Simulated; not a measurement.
What spin-orbit coupling changes at the HgBr2 (0 0 1) surface (computed).

Miller indices refer to the conventional cell of Cmc2_1 (No. 36), a = 4.494 Å, b = 6.926 Å, c = 12.472 Å, α = 90.00°, β = 90.00°, γ = 90.00°.

The slab after a scalar-relativistic relaxation:

```
CELL_PARAMETERS angstrom
4.12807 0.00000 0.00000
1.68240 3.76967 0.00000
0.00000 0.00000 37.01746
ATOMIC_POSITIONS crystal
Br 0.43230 0.43230 0.20213
Hg 0.16174 0.16174 0.24710
Br 0.89092 0.89092 0.29196
Br 0.56663 0.56663 0.37108
Hg 0.83851 0.83851 0.41573
Br 0.11003 0.11003 0.46045
Br 0.43404 0.43404 0.53963
Hg 0.16208 0.16208 0.58426
Br 0.89064 0.89064 0.62901
Br 0.56679 0.56679 0.70812
Hg 0.83792 0.83792 0.75290
Br 0.10839 0.10839 0.79792
```

Theory: PBE+D3(BJ), plane waves and PAW, once scalar-relativistic and once with spin-orbit coupling.

Cutoff 420 eV; k points 7×7×1 on the computed 12-atom cell (Γ-centred); Gaussian smearing, width 0.05 eV. A dipole correction removes the field between periodic images along c.

Slab and bulk are both computed again with spin-orbit coupling at the same atoms and cell; the bulk's mesh is 8×8×4 with a smearing of 0.02 eV.

Without spin-orbit coupling:

```yaml
Surface_energy_J/m²: 0.101
Gap_of_the_slab_eV: 2.206
Gap_of_the_bulk_on_its_mesh_eV: 2.195
```

Q: What does spin-orbit coupling change?

A: 
| quantity | without | with spin-orbit coupling |
| --- | --- | --- |
| surface energy (J/m²) | 0.101 | 0.101 |
| gap of the slab (eV) | 2.206 | 2.136 |
| gap of the bulk on its mesh (eV) | 2.195 | 2.135 |

The surface energy hardly changes. The slab's gap goes from 2.21 to 2.14 eV. At these atoms the largest force component with spin-orbit coupling is 0.052 eV/Å, so a relaxation with it would move them a little.

On a slab of finite thickness, changes under about 0.01 J/m² or 0.05 eV aren't settled.

Spin-orbit coupling narrows the gap by a similar, modest amount in slab and bulk, while the surface energy stays at 0.101 J/m². The narrowing probably comes from the valence-band top, which in mercury(II) bromide is mainly Br 4p and can be split and pushed upwards. The conduction-band edge has much Hg 6s character, and an s level has no first-order spin-orbit splitting. Mercury's large atomic coupling therefore shows only weakly in the gap.

The relaxed slab keeps its nearly linear Br–Hg–Br units, and the cut passes between layers without breaking their short Hg–Br bonds. This explains the low surface energy and suggests that the spin-orbit contribution, largely local to each molecule, cancels between slab and bulk. The near-equality of the slab and bulk gaps likewise gives no sign of a surface state deep in the gap or of strong confinement. Both gaps lie well below the experimental one, as expected of a semilocal functional, so the shift is more informative than the absolute values.

Wall time of the runs, where recorded: PBE+D3(BJ) cell relaxation (6 atoms), 31 s; PBE+D3(BJ) single point (6 atoms), 49 s; PBE+D3(BJ) relaxation (12 atoms), 83 s; PBE+D3(BJ) single point with spin-orbit coupling (2 runs, 6 to 12 atoms), 93 s to 26 min each. They ran on 4 threads of Arm Neoverse V1. Launch command: `dft run input.yaml --threads 4 --pin off --max-ram 10240MiB --backend cpu --events-out ev --progress --plain --runs-dir out`. Each time covers all that its run computed. The hosts were shared, so the times are rough. The program was a development build.
